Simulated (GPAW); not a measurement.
Runs of GPAW 26.7.0 on CuCl2. The structure is tetragonal, space group P4/mmm (No. 123). The conventional cell has a = 4.521 Å, b = 4.521 Å, c = 4.318 Å, α = 90.00°, β = 90.00°, γ = 90.00°. Cu (site symmetry 4/mmm) has 4 Cl at 2.26 Å as nearest neighbours. Cl (site symmetry mmm) has 2 Cu at 2.26 Å as nearest neighbours. Measurements of this composition are mostly on another form, of space group No. 12.

| task | level | potentials or basis | cell | k mesh | band path | band points | gap on the mesh (eV) | pressure (GPa) |
| --- | --- | --- | --- | --- | --- | --- | --- | --- |
| band structure | LDA | the program's PAW data sets (release 1.2.1) made for this functional, pw | as given | 5 × 5 × 5 | GXMGZRAZ,XR,MA | 80 | - | -3.2 |
| single point | PBEsol | PAW data sets generated in the run's folder for this functional, pw | as given | 6 × 6 × 6 | - | - | none | -1.3 |
| band structure | PBEsol | PAW data sets generated in the run's folder for this functional, pw | as given | 5 × 5 × 5 | GXMGZRAZ,XR,MA | 80 | - | (a) |
| single point | PBEsol | PAW data sets generated in the run's folder for this functional, pw | atoms moved at random, drawn with an rms of 0.05 Å | 6 × 6 × 6 | - | - | none | -1.1 |

Alike in all rows: no spin polarisation; cutoff (eV) 600; smearing fermi-dirac 0.05 eV.

Q: Estimate the missing entries.

A: (a) -1.4.

Caveats: with these Cu and Au data sets, volumes or pressures lay over 1.5 % or 2 GPa off other programs in two to four cells of ten; an odd number of electrons without spin polarisation forces a metal; a magnetic or distorted state may lie lower; the run has no spin polarisation; semilocal functionals often make such compounds metallic where correlation or magnetic order opens a gap, which also shifts bond lengths; this functional lacks dispersion, which binds the layers, so the pressure and a relaxed spacing across them are unreliable (some runs).

A gap of «none» marks a metal or a gap under the smearing width.

Wall time of the runs with 3 atoms in the input: PBEsol band structure, 92 s; LDA band structure, 93 s; PBEsol single point (2 runs), 53 s to 2.4 min each. They ran on one thread of Arm Neoverse V2. This isn't a like-for-like benchmark. The hosts were shared with other jobs, which can slow a run.
